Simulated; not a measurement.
A first try at an all-electron equation of state of AlAs, space group Fm-3m, using the DFT code, driven from Python.

The script, `eos_lapw_alas.py`:
```python
"""E(V) of AlAs on LAPW."""

import warnings

import dft
from ase.eos import EquationOfState
from ase.units import GPa
import numpy as np

vectors0 = np.array([
    [0.0, 2.648456, 2.648456],
    [2.648456, 0.0, 2.648456],
    [2.648456, 2.648456, 0.0],
])
sites = [
    ("Al", [0.5, 0.5, 0.5]),
    ("As", [0.0, 0.0, 0.0]),
]


def on_lattice(cell):
    crystal = dft.Crystal(lattice=dft.Lattice.of(cell))
    for symbol, position in sites:
        crystal = crystal.atom(symbol, position)
    return crystal

warnings.simplefilter("ignore", dft.DeckWarning)

volumes, energies = [], []
for scale in np.linspace(0.94, 1.06, 5):
    cell = vectors0 * scale ** (1 / 3)
    job = (
        on_lattice(cell).calculation()
        .functional("pbesol")
        .occupations("fixed")
        .scf(tolerance=1e-09)
        .kpoints(6, 6, 6)
        .pseudopotentials("all_electron", lapw=True, basis_error=0.002)
    )
    summary = job.run(threads=1).report
    volumes.append(abs(np.linalg.det(cell)) / len(sites))
    energies.append(summary["free_energy_ev"] / len(sites))
    print(f"{scale:.3f} {volumes[-1]:9.4f} A^3/atom {energies[-1]:16.5f} eV/atom  (estimated basis error {1000 * summary['lapw_basis_errors']['total_ev_per_atom']:.2f} meV/atom)")
v0, e0, bulk = EquationOfState(volumes, energies, eos="birchmurnaghan").fit()
print(f"V0 = {v0:.4f} A^3/atom, B0 = {bulk / GPa:.1f} GPa")
```

```console
$ python eos_lapw_alas.py
RunWarning: iter 1: σ=0 fill of 17 bands saw a band overlap (occupied 11.3872 eV > unoccupied 9.6058 eV) — on an unconverged iterate often a transient of an unconverged empty band; one that stands at [...]
RunWarning: the bands overlap at the fill by count (17 filled at each k-point of a channel): the highest filled level, 11.757979 eV at k-index 8, stands 2.3641 eV over the lowest empty one, 9.393903 [...]
0.940   17.4625 A^3/atom     -34037.82918 eV/atom  (estimated basis error 0.76 meV/atom)
0.970   18.0198 A^3/atom     -34037.83177 eV/atom  (estimated basis error 0.75 meV/atom)
1.000   18.5771 A^3/atom     -34037.82473 eV/atom  (estimated basis error 0.74 meV/atom)
1.030   19.1344 A^3/atom     -34037.80955 eV/atom  (estimated basis error 0.75 meV/atom)
1.060   19.6917 A^3/atom     -34037.78752 eV/atom  (estimated basis error 0.76 meV/atom)
V0 = 17.8777 A^3/atom, B0 = 92.6 GPa
```
(Warnings from the package without file and line, shortened, repeats left out.)

No error stopped it. What is wrong with the input all the same?

The fault: fixed occupations, though the bands overlap at this level of theory. The change:

```diff
--- before
+++ after
@@ -34,3 +34,3 @@
         .functional("pbesol")
-        .occupations("fixed")
+        .occupations("fermi_dirac", width=0.05)
         .scf(tolerance=1e-09)
```

After the fix:

Output of `python eos_lapw_alas.py`:
```text
0.940   17.4625 A^3/atom     -34037.92724 eV/atom  (estimated basis error 0.76 meV/atom)
0.970   18.0198 A^3/atom     -34037.93515 eV/atom  (estimated basis error 0.74 meV/atom)
1.000   18.5771 A^3/atom     -34037.93322 eV/atom  (estimated basis error 0.75 meV/atom)
1.030   19.1344 A^3/atom     -34037.92289 eV/atom  (estimated basis error 0.76 meV/atom)
1.060   19.6917 A^3/atom     -34037.90543 eV/atom  (estimated basis error 0.75 meV/atom)
V0 = 18.1779 A^3/atom, B0 = 88.0 GPa
```

Notes:
- All-electron totals depend on functional, relativistic treatment and basis; only differences at equal settings carry meaning.
- The mesh is modest for a metal, so energies can be off by several to tens of meV an atom and pressures by half a GPa or more; differences at equal mesh fare better.
- This cell is a computed structure, which may not be the phase found in nature.
- Run time: 12 s on 1 thread of Arm Neoverse V2, on a shared host, peak memory 0.31 GiB.
